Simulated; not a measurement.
# EuZnGe (P6_3/mmc): equation of state

Aim: the bulk modulus of EuZnGe (P6_3/mmc) from energies at several volumes around the relaxed one, with shape and atoms relaxed at each.

Program: an electronic-structure code. Level of theory: DFT PBE+U (U_eff = 6 eV on Eu 4f), scalar-relativistic, plane waves, PAW. These are calculated values, not measurements.

These runs use a low cutoff (300 eV) and a coarse mesh on purpose, to show what cheap settings give: their numbers aren't properties of the material.

## Step 1: The system as given

It takes space group P6_3/mmc (No. 194, hexagonal). The conventional cell has a = 4.344 Å, b = 4.344 Å, c = 8.855 Å, α = 90.00°, β = 90.00°, γ = 120.00°. Eu (site symmetry -3m) is surrounded by 6 Ge at 3.35 Å and 6 Zn at 3.35 Å. Zn (site symmetry -6m2) is surrounded by 3 Ge at 2.51 Å. Ge (site symmetry -6m2) is surrounded by 3 Zn at 2.51 Å.

Coordinates:

```cif
data_structure
_symmetry_space_group_name_H-M 'P6_3/mmc'
_symmetry_Int_Tables_number 194
_cell_length_a 4.3438
_cell_length_b 4.3438
_cell_length_c 8.8553
_cell_angle_alpha 90.000
_cell_angle_beta 90.000
_cell_angle_gamma 120.000
_cell_volume 144.70
loop_
_atom_site_label
_atom_site_type_symbol
_atom_site_symmetry_multiplicity
_atom_site_Wyckoff_symbol
_atom_site_fract_x
_atom_site_fract_y
_atom_site_fract_z
_atom_site_occupancy
Eu1 Eu 2 a 0.00000 0.00000 0.50000 1
Zn1 Zn 2 c 0.66667 0.33333 0.75000 1
Ge1 Ge 2 d 0.66667 0.33333 0.25000 1
```

This cell comes from an earlier session at PBE+U (U_eff = 6 eV on Eu 4f): 24.116 Å³/atom at 0.00 GPa, on a 4×4×2 mesh. The large moments point both ways and cancel.

Volume factors to run: 0.980, 1.020, 0.960, 1.040.

## Step 2: Volume × 0.980

Input file input.yaml:

```yaml
crystal:
  lattice:
    - [4.3146105198, 0.0, 0.0]
    - [-2.1573052599, 3.7365623175, 0.0]
    - [0.0, 0.0, 8.7958352223]
  atoms:
    - { symbol: Eu, position: [0.0, 0.0, 0.5], spin: 7.66 }
    - { symbol: Eu, position: [0.0, 0.0, 0.0], spin: -7.66 }
    - { symbol: Zn, position: [0.6666666667, 0.3333333333, 0.7500002302] }
    - { symbol: Zn, position: [0.3333333333, 0.6666666667, 0.2499997698] }
    - { symbol: Ge, position: [0.6666666667, 0.3333333333, 0.2500000485] }
    - { symbol: Ge, position: [0.3333333333, 0.6666666667, 0.7499999515] }
basis:
  ecutwfc: 300
  ecutrho_ratio: 4
kpoints:
  mp_grid: { grid: [4, 4, 2] }
hamiltonian:
  xc: pbe
  hubbard:
    sites:
      - { species: Eu, l: f, u_eff: 6.0, starting_ns: start.occupation_matrices }
    ns_hold: { iters: 6 }
scf:
  occupations: { method: gaussian, width: 0.05 }
  lower_state_search: "off"
output:
  forces: true
  stress: true
  eigenvalues: true
  populations: true
magnetization:
  spin_polarized: true
relax:
  f_tol: 0.01
  max_steps: 40
  cell: { stress_tol: 0.1, fix: [volume] }
```

The open shells start from the occupation matrices of the run at the neighbouring geometry (file start.occupation_matrices).

The run is started by

```
> dft run input.yaml --threads 2 --pin off --max-ram 5120MiB --backend cpu --events-out ev --progress --plain --runs-dir out
```

Log:

```text
Warning: basis.ecutwfc = 300 eV is below the records' recommended 420 eV, and the density's cutoff is lower with it unless basis.ecutrho_ratio is high enough to keep the records' density cutoff: compare with a run at a higher cutoff
Warning: basis.ecutrho_ratio = 4 (ecutrho = 1200 eV) is below the records' recommended 1680 eV
Warning: RAYON_NUM_THREADS=2 ignored (pool sized by the plan → 2); use --threads N
Eu: projections on atomic orbitals take those of the free atom [Kr 4d10] 4f7 5s2 5p6 5d0 6s2, of charge +0.00 (hamiltonian.pseudopotentials.projection_atoms); the dataset's partial waves leave at most 1.0e-3 of an orbital's norm unspanned inside its sphere
Zn: projections on atomic orbitals take those of the free atom [Ar] 3d10 4s2, of charge +0.00 (hamiltonian.pseudopotentials.projection_atoms); the dataset's partial waves leave at most 6.8e-7 of an orbital's norm unspanned inside its sphere
Ge: projections on atomic orbitals take those of the free atom [Ar] 3d10 4s2 4p2, of charge +0.00 (hamiltonian.pseudopotentials.projection_atoms); the dataset's partial waves leave at most 1.2e-6 of an orbital's norm unspanned inside its sphere
hamiltonian.hubbard.sites[].starting_ns: atoms 0, 1 take their starting occupation matrices from start.occupation_matrices, whose run converged (SHA-256 )
Engine: dft, x86_64-unknown-linux-gnu
Pseudopotentials: kind: paw
Pseudopotential: Eu, paw, valence charge 17, recommended cutoff 420 eV (normal), Eu.paw
Pseudopotential: Zn, paw, valence charge 12, recommended cutoff 420 eV (normal), Zn.paw
Pseudopotential: Ge, paw, valence charge 14, recommended cutoff 420 eV (normal), Ge.paw
Functional definition: PBE
  parameter kappa = 0.804
  parameter beta = 0.06672455060314922
  exchange = pbe_x(kappa = kappa, mu = beta*pi^2/3)
  correlation = pbe_c(beta = beta)
Crystal: 6 atoms, lattice volume = 141.805 Å³
Basis set: ecut = 300 eV, 1681 PW (Γ), exchange–correlation on 50×50×100 points (8 copies of the dense FFT grid, shifted against one another)
Bands: 61, of which v1, the nominal top of the filled ones, is band 43 counted from 1 (42 counted from 0)
Symmetry: 12 space group operations
Space group: P-3m1 (ITA 164), of the structure as read, at distance tolerance 5.2e-5 Å
Magnetic group: BNS 194.269 (UNI 1499), of the structure as read, at distance tolerance 5.2e-5 Å
k-points: 8 of 32
Non-local potential: Eu, projectors of the file, l = 0: 3, l = 1: 2, l = 2: 2, l = 3: 3
Non-local potential: Zn, projectors of the file, l = 0: 2, l = 1: 2, l = 2: 3, l = 3: 1
Non-local potential: Ge, projectors of the file, l = 0: 2, l = 1: 2, l = 2: 3, l = 3: 1
PAW form: soft (Blöchl's): semilocal exchange-correlation on the pseudo side does not see the compensation charge
PAW one-centre angular grid: Eu, 590 points (default); XC on 64 Gauss nodes
PAW one-centre angular grid: Zn, 590 points (default); XC on 64 Gauss nodes
PAW one-centre angular grid: Ge, 590 points (default); XC on 64 Gauss nodes
Initial density: superposition of atomic densities (chi_scale 0.1, normalization cell)
Starting moments: Σ|m| = 15.32 μB on 2 of 6 sites
Starting magnetic order: altermagnet, g-wave, bulk spin-momentum locking; spin-degenerate planes through Γ normal to [0 0 1], [1 -1 0], [1 2 0], [2 1 0] of the run's lattice
Initial wavefunctions: pseudopotential atomic-orbital guess
Functional: x = pbe(κ = 0.804, μ = 0.2195149727645171), c = pbe(β = 0.06672455060314922)
SCF iter   1: F=—  HF=-32760.305676 eV  |F-HF|=—  |Δ(HF+E_count)|=         —  Δρ=2.04e-1 (↑2.04e-1 ↓2.04e-1)  dr2=8.56e0  dr2_m=5.21e1  M=0.000 μB ∫|m|=15.289 μB  β_m=1.00  ethr=3.10e-3  ⟨swp⟩=5.9  Hψ=3778  notcnv=0  defer=16
preconditioner: auto → Resta (q_TF=auto, 2.510 Å⁻¹)  ε∞=4.4  [insulator: Δε(μ)=0.075 eV  Ē_g=15.241 eV  σ=0.050 eV  W_gap=0.59  n_scr=36 (ndim 8)  ℏωp=28.2 eV  f_vac=0.000  D(μ)=2.52/eV (n_scr^D=10)  ε∞_Penn≈4.4]
spin=Collinear: Resta preconditioning applied to the charge; magnetization (m = ρ↑ − ρ↓) channel mixes plain (no charge-response kernel on spin).
SCF iter   2: F=—  HF=-32747.673574 eV  |F-HF|=—  |Δ(HF+E_count)|=    1.26e1  Δρ=3.26e-2 (↑3.26e-2 ↓3.26e-2)  dr2=1.73e0  dr2_m=9.89e-1  M=0.000 μB ∫|m|=14.781 μB  β_m=1.00  ethr=3.10e-3  ⟨swp⟩=3.0  Hψ=2618  notcnv=0  defer=200
SCF iter   3: F=—  HF=-32752.888840 eV  |F-HF|=—  |Δ(HF+E_count)|=    5.22e0  Δρ=9.79e-3 (↑9.79e-3 ↓9.79e-3)  dr2=4.19e-1  dr2_m=2.65e-2  M=0.000 μB ∫|m|=14.583 μB  β_m=1.00  ethr=2.01e-3  ⟨swp⟩=2.8  Hψ=1936  notcnv=0  defer=188
SCF iter   4: F=—  HF=-32757.303253 eV  |F-HF|=—  |Δ(HF+E_count)|=    4.41e0  Δρ=5.38e-3 (↑5.38e-3 ↓5.38e-3)  dr2=3.33e-2  dr2_m=2.66e-2  M=0.000 μB ∫|m|=14.499 μB  β_m=0.30  ethr=4.87e-4  ⟨swp⟩=3.0  Hψ=2004  notcnv=0  defer=188
SCF iter   5: F=—  HF=-32760.603788 eV  |F-HF|=—  |Δ(HF+E_count)|=    3.30e0  Δρ=3.90e-3 (↑3.90e-3 ↓3.90e-3)  dr2=4.64e-2  dr2_m=7.95e-3  M=0.000 μB ∫|m|=14.520 μB  β_m=1.00  ethr=3.87e-5  ⟨swp⟩=2.6  Hψ=1766  notcnv=0  defer=188
SCF iter   6: F=—  HF=-32761.860053 eV  |F-HF|=—  |Δ(HF+E_count)|=    1.26e0  Δρ=1.71e-3 (↑1.71e-3 ↓1.71e-3)  dr2=1.09e-2  dr2_m=1.14e-3  M=0.000 μB ∫|m|=14.499 μB  β_m=1.00  ethr=3.87e-5  ⟨swp⟩=2.0  Hψ=1758  notcnv=0  defer=188
SCF iter   7: F=—  HF=-32762.519396 eV  |F-HF|=—  |Δ(HF+E_count)|=   6.59e-1  Δρ=4.89e-3 (↑4.89e-3 ↓4.89e-3)  dr2=5.82e-2  dr2_m=1.51e-2  M=0.000 μB ∫|m|=14.473 μB  β_m=0.30  ethr=1.26e-5  ⟨swp⟩=2.8  Hψ=1868  notcnv=0  defer=188
Mixer restart at iter 7: flushing history
SCF iter   8: F=—  HF=-32762.754034 eV  |F-HF|=—  |Δ(HF+E_count)|=         —  Δρ=1.02e-3 (↑1.02e-3 ↓1.02e-3)  dr2=4.12e-4  dr2_m=1.25e-3  M=0.000 μB ∫|m|=14.500 μB  β_m=1.00  ethr=1.26e-5  ⟨swp⟩=2.1  Hψ=1753  notcnv=0  defer=188
SCF iter   9: F=—  HF=-32762.889219 eV  |F-HF|=—  |Δ(HF+E_count)|=   1.35e-1  Δρ=3.28e-4 (↑3.28e-4 ↓3.28e-4)  dr2=6.97e-5  dr2_m=1.12e-4  M=-0.000 μB ∫|m|=14.507 μB  β_m=1.00  ethr=4.79e-7  ⟨swp⟩=2.0  Hψ=1640  notcnv=0  defer=188
SCF iter  10: F=—  HF=-32762.948983 eV  |F-HF|=—  |Δ(HF+E_count)|=   5.98e-2  Δρ=2.42e-4 (↑2.42e-4 ↓2.42e-4)  dr2=3.56e-5  dr2_m=6.32e-5  M=-0.000 μB ∫|m|=14.509 μB  β_m=0.30  ethr=8.11e-8  ⟨swp⟩=2.3  Hψ=1480  notcnv=0  defer=188
Mixer restart at iter 10: flushing history
spin-set hold released at iteration 10 (settled: charge residual and site-moment steps within their bounds): the magnetisation degrees of freedom join the quasi-Newton model from the next iteration; the mixer history was flushed
SCF iter  11: F=—  HF=-32762.977123 eV  |F-HF|=—  |Δ(HF+E_count)|=   2.81e-2  Δρ=2.95e-4 (↑2.95e-4 ↓2.95e-4)  dr2=2.36e-5  dr2_m=1.04e-4  M=-0.000 μB ∫|m|=14.509 μB  β_m=0.64  ethr=4.14e-8  ⟨swp⟩=2.2  Hψ=1477  notcnv=0  defer=188
SCF iter  12: F=—  HF=-32763.005486 eV  |F-HF|=—  |Δ(HF+E_count)|=   2.84e-2  Δρ=2.61e-4 (↑2.61e-4 ↓2.61e-4)  dr2=2.68e-5  dr2_m=8.15e-5  M=-0.000 μB ∫|m|=14.509 μB  β_m=0.81  ethr=2.75e-8  ⟨swp⟩=3.0  Hψ=2144  notcnv=0  defer=188
SCF iter  13: F=—  HF=-32763.005523 eV  |F-HF|=—  |Δ(HF+E_count)|=   3.64e-5  Δρ=8.76e-5 (↑8.76e-5 ↓8.76e-5)  dr2=2.97e-5  dr2_m=1.87e-6  M=-0.000 μB ∫|m|=14.510 μB  β_m=0.71  ethr=2.75e-8  ⟨swp⟩=2.0  Hψ=1474  notcnv=0  defer=188
SCF iter  14: F=—  HF=-32763.005510 eV  |F-HF|=—  |Δ(HF+E_count)|=   1.26e-5  Δρ=2.84e-5 (↑2.84e-5 ↓2.84e-5)  dr2=5.00e-7  dr2_m=9.25e-7  M=-0.000 μB ∫|m|=14.510 μB  β_m=0.73  ethr=2.75e-8  ⟨swp⟩=2.0  Hψ=1472  notcnv=0  defer=188
SCF iter  15: F=—  HF=-32763.005511 eV  |F-HF|=—  |Δ(HF+E_count)|=   3.99e-7  Δρ=1.00e-5 (↑1.00e-5 ↓1.00e-5)  dr2=8.43e-8  dr2_m=1.09e-7  M=-0.000 μB ∫|m|=14.510 μB  β_m=0.76  ethr=1.16e-10  ⟨swp⟩=13.6  Hψ=5785  notcnv=0
SCF iter  16: F=-32763.005511 eV  HF=-32763.005511 eV  |F-HF|=9.68e-9  |Δ(HF+E_count)|=   6.72e-8  Δρ=2.82e-6 (↑2.82e-6 ↓2.82e-6)  dr2=2.28e-8  dr2_m=4.01e-9  M=-0.000 μB ∫|m|=14.510 μB  ethr=9.80e-11  ⟨swp⟩=5.1  Hψ=3103  notcnv=0
SCF 1 converged in 16 iterations: F = -32763.005511 eV  dr2 = 2.28e-8
relax step   1: F+E_penalty+E_count = -32763.00551079 eV  Δ(F+E_penalty+E_count) = +0.000e0 eV  max|allowed force component| = 1.120e-6 eV/Å  Δτ_max = 0.0000 Å  P = +1.087 GPa  Ω = 141.805 Å³  fix = [volume]  reactions: volume +1.087 GPa  (16 SCF iters, dr2 threshold 1.00e-7 eV, accepted)
[... 15 lines left out ...]
relax step   2: F+E_penalty+E_count = -32763.00544667 eV  Δ(F+E_penalty+E_count) = +6.412e-5 eV  max|allowed force component| = 1.154e-6 eV/Å  Δτ_max = 0.0000 Å  P = +1.034 GPa  Ω = 141.805 Å³  energy of the carried Pulay correction = -3.909e-4 eV  fix = [volume]  reactions: volume +1.034 GPa  (7 SCF iters, dr2 threshold 1.40e-7 eV, accepted)
[... 17 lines left out ...]
relax step   3: F+E_penalty+E_count = -32762.99086636 eV  Δ(F+E_penalty+E_count) = +1.458e-2 eV  max|allowed force component| = 3.881e-7 eV/Å  Δτ_max = 0.0000 Å  P = +1.060 GPa  Ω = 141.805 Å³  fix = [volume]  reactions: volume +1.060 GPa  stress off target by 1.43e-1 GPa on what of the cell is left free  SCF on the basis re-selected at this cell (its energy is not comparable with the rows above)  (11 SCF iters)
[... 12 lines left out ...]
relax step   4: F+E_penalty+E_count = -32762.99076839 eV  Δ(F+E_penalty+E_count) = +9.798e-5 eV  max|allowed force component| = 8.555e-7 eV/Å  Δτ_max = 0.0000 Å  P = +1.036 GPa  Ω = 141.805 Å³  energy of the carried Pulay correction = -2.329e-4 eV  fix = [volume]  reactions: volume +1.036 GPa  (7 SCF iters, dr2 threshold 5.09e-8 eV, accepted)
[... 15 lines left out ...]
relax step   5: F+E_penalty+E_count = -32762.99220530 eV  Δ(F+E_penalty+E_count) = -1.437e-3 eV  max|allowed force component| = 1.385e-6 eV/Å  Δτ_max = 0.0000 Å  P = +1.037 GPa  Ω = 141.805 Å³  fix = [volume]  reactions: volume +1.037 GPa  stress off target by 9.54e-2 GPa on what of the cell is left free  SCF on the basis re-selected at this cell (its energy is not comparable with the rows above)  (10 SCF iters)
basis re-selected at this cell: Δ(F+E_penalty+E_count) = -1.437e-3 eV, ΔP = +0.001 GPa vs the last step (what re-selecting the basis moved, of the pressure what is left beyond the Pulay correction that the steps carried, after the strain that the cell walked since its last selection, with what the two solves' SCF thresholds leave and, on support functions, any second-order correction that the steps lacked; it is no measure of the basis error at this ecutwfc). This SCF's stress stands 9.54e-2 GPa from its target on what of the cell is left free (relax.cell.stress_tol is 1.00e-1 GPa) and its largest allowed force component is 1.39e-6 eV/Å (relax.f_tol is 1.00e-2 eV/Å): within both
SCF converged after 10 iterations
Magnetization: -0.0000 μB (43.0000 up, 43.0000 down)
Absolute magnetization: 14.5142 μB (∫|ρ↑−ρ↓|, with the PAW one-centre terms)
Spin contamination: 7.1663 ħ² per cell (⟨S²⟩ above its minimum at these occupations)
Per-site moments (μB) at R_I (Å): [(6.95536540670433, 1.369747203713257), (-6.955365591534142, 1.3697471546390732), (-3.9418733580560546e-8, 1.02971376821996), (-3.941873386830901e-8, 1.02971376821996), (4.409668798409358e-8, 1.02971376821996), (4.409668865937171e-8, 1.02971376821996)]
Free energy (F): -32762.992205 eV
Harris-Foulkes:  -32762.992205 eV  (|F-HF|=1.53e-10)
Internal energy: -32762.988991 eV  (E = F + TS)
E sigma→0 (E₀):  -32762.990598 eV
Entropy (-TS):   -0.003214 eV (-0.536 meV/atom)
Fermi energy:    10.336510 eV
--- Per-component energies (eV) ---
  E_band       = -204.421629
  E_kinetic    = 1186.560056
  E_local      = -11932.054265  (includes V_loc(G=0)·N_el)
  E_nonlocal   = 3033.977723
  E_hartree    = 5041.649805
  E_xc         = -780.429932
  E_vxc        = -639.501096  (∫ρ·V_xc dr)
  E_hubbard    = 0.247315  (on-site DFT+U / exact-exchange correction)
  E_vhub       = -41.370513  (the Hubbard potential's part of the band-sum identity)
  E_paw        = -20486.413034  (= ΣΔE_a)
  E_vpaw       = -1895.321681  (= ΣTr[D̂ρ^β])
  E_aug_tail   = -0.011833  (compensation charges beyond the density's cutoff)
  E_ewald      = -8826.514825
  E_smearing   = -0.003214  (= −TS)
  E_closure    = 0.000000  (closes the sum)
  Σ components = -32762.992205   (vs F -32762.992205, Δ=0.00e0)
--- Specified on-site occupations, and those of the state reported ---
  electrons in the specified blocks: 13.9588 specified, 13.9550 found
  site 0 (l=f) ↑: largest change of an orbital's occupation 0.0006; electrons 6.9704 specified, 6.9681 found; spectral distance 0.0010
  site 1 (l=f) ↓: largest change of an orbital's occupation 0.0006; electrons 6.9704 specified, 6.9681 found; spectral distance 0.0010
  site 0 (l=f) ↓: largest change of an orbital's occupation 0.0001; electrons 0.0090 specified, 0.0095 found; spectral distance 0.0002
  site 1 (l=f) ↑: largest change of an orbital's occupation 0.0001; electrons 0.0090 specified, 0.0095 found; spectral distance 0.0002
--- Forces (eV/Å), atoms counted from 1 ---
  atom   1  Eu     0.00000000     0.00000000     0.00000000
  atom   2  Eu     0.00000000    -0.00000000     0.00000000
  atom   3  Zn    -0.00000000     0.00000000     0.00000039
  atom   4  Zn    -0.00000000    -0.00000000    -0.00000039
  atom   5  Ge     0.00000000     0.00000000    -0.00000139
  atom   6  Ge     0.00000000    -0.00000000     0.00000139
  max |Σ_I F_I| component: 1.11e-16 eV/Å
--- Stress (GPa, compression-positive) ---
        1.084777      -0.000000       0.000000
       -0.000000       1.084777       0.000000
        0.000000       0.000000       0.941706
  P = ⅓ Tr σ = 1.0371 GPa (10.371 kbar)
--- Band table (eV; the first three rows and the last of 16) ---
  k-point 0 ↑: bands = ["-30.0944", "-26.9363", "-13.6972", "-13.6972", "-13.6954", "-13.6954", "-13.6666", "-13.6666", "-13.6661", "-13.6661", "-13.6598", "-13.6564", "-9.0349", "-8.9042", "-8.9042", "-6.7221", "-6.5224", "-6.5224", "0.5316", "1.2223", "2.7197", "2.7197", "2.7448", "2.7448", "2.8596", "2.8596", "2.8864", "2.8864", "2.9260", "3.1246", "6.5247", "8.1190", "8.1510", "8.1913", "8.1913", "8.2686", "8.2686", "8.3338", "9.8502", "9.8502", "10.1170", "10.7892", "11.0096", "11.0096", "11.3749", "11.5440", "12.1042", "12.1042", "12.9882", "12.9882", "14.6686", "14.7583", "14.7583", "14.7916", "14.7916", "15.1134", "15.8163", "15.8163", "15.8406", "17.3300", "17.6662"]
[... 3 lines left out ...]
Occupation matrices written to <dir>
--- Relaxed structure (3 steps of the walk, 3 accepted, 2 SCFs on fresh bases) ---
  F+E_penalty+E_count = -32762.99220530 eV   max|allowed force component| = 1.385e-6 eV/Å   (the final SCF, on the basis selected at the relaxed cell)
  cell:  # Å, volume = 141.8048 Å³
    - [4.32367651832606, 0.0, -1.1598031559595388e-18]
    - [-2.16183825916303, 3.7444137026166224, 5.799015779797783e-19]
    - [-2.3643935885802612e-18, 2.0790610406386695e-32, 8.758987217782876]
  atoms:
    - { symbol: Eu, position: [4.81482486096809e-35, 5.154282949720899e-35, 0.49999999999999994] }
    - { symbol: Eu, position: [1.4523117687318967e-35, 6.872377266294607e-35, -1.7554563469435894e-24] }
    - { symbol: Zn, position: [0.6666666666666666, 0.3333333333333333, 0.7500001341562638] }
    - { symbol: Zn, position: [0.3333333333333333, 0.6666666666666666, 0.24999986584373604] }
    - { symbol: Ge, position: [0.6666666666666666, 0.3333333333333333, 0.2500001135595462] }
    - { symbol: Ge, position: [0.3333333333333333, 0.6666666666666666, 0.7499998864404537] }
--- Löwdin populations: 6 sites ---
  site symbol       q [e]    m [muB]
     0     Eu     17.0360     7.1993
     1     Eu     17.0360    -7.1993
     2     Zn     10.7142    -0.0000
     3     Zn     10.7142    -0.0000
     4     Ge     15.0426     0.0000
     5     Ge     15.0426     0.0000
  spilling = 0.004820 (of n_electrons = 86.000000)
```

Wall time 11 s (2 threads of AMD EPYC 9R45 (Zen 5), shared host); peak memory 0.55 GiB.

Step by step:

```
step  energy from step 1 (meV/atom)  largest force component (eV/Å)  pressure (GPa)  volume (Å³/atom)
   1                            0.0                           0.000            1.09            23.634
   2                            0.0                           0.000            1.03            23.634
   3                            2.4                           0.000            1.06            23.634
   4                            2.5                           0.000            1.04            23.634
   5                            2.2                           0.000            1.04            23.634
```

Step 1 is the start. Step 3 repeats a cell on a basis chosen anew, so the energy can jump there without a move. Step 5 repeats the geometry before it on a plane-wave basis chosen anew for the final cell, which shifts the energy by -0.2 meV/atom.

Read off: volume 23.634 Å³/atom, pressure 1.04 GPa, metallic, moments in the atoms' spheres Eu 6.96, -6.96 μB.

[end of part 1 of 4]
